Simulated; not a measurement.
Crystal: BeNi.

```
Ni Be
1.0
     2.58700    0.00000    0.00000
     0.00000    2.58700    0.00000
     0.00000    0.00000    2.58700
Ni Be
1 1
Cartesian
  1.2935 1.2935 1.2935
  0.0000 0.0000 0.0000
```

The cell comes from a database or a generator and needn't be the stable form of this composition.

| Item | Value |
| --- | --- |
| Program | unnamed code |
| Task | relaxation of cell and atoms |
| Functional | RPBE |
| Potentials or basis | all-electron LAPW, scalar-relativistic |
| Basis error allowed | 0.001 eV/atom |
| k mesh | 7 × 7 × 7 |
| Occupations | fermi-dirac, width 0.05 eV |
| Spin | collinear spin, ferromagnetic start |
| Starting moments | [1.0, 0.0] μB |

At the start: volume 8.66 Å³/atom.

Task: How do energy, volume and symmetry change on relaxing?

Result: Over 5 steps the energy falls by 14.7 meV/atom and the volume is 9.14 Å³/atom (+5.6 %); space group Pm-3m (No. 221, to 0.05 Å); moment 0.00 μB per cell.

Step by step:
```tsv
step	energy change (eV)	largest force (eV/Å)	volume (Å³)
1	0.0000	0.0000	17.31
2	-0.0209	0.0000	17.75
3	-0.0294	0.0000	18.23
4	-0.0295	0.0000	18.28
5	-0.0295	0.0000	18.28
```

Final structure:
```
CELL_PARAMETERS angstrom
2.63403 0.00000 0.00000
0.00000 2.63403 0.00000
0.00000 0.00000 2.63403
ATOMIC_POSITIONS crystal
Ni 0.50000 0.50000 0.50000
Be 0.00000 0.00000 0.00000
```

Caveat: the k mesh is thin for a metal, which can move the energy by tens of meV per atom; the starting moments weren't kept.

Timing: the RPBE cell relaxation behind this (2 atoms in its input) needed 15 s of wall time on 2 threads of Arm Neoverse V2, with a peak memory of 0.33 GiB. Launch command: `dft run input.yaml --threads 2 --pin off --max-ram 6144MiB --backend cpu --events-out ev --progress --plain --runs-dir out`. The host was shared, and the program was a development build.
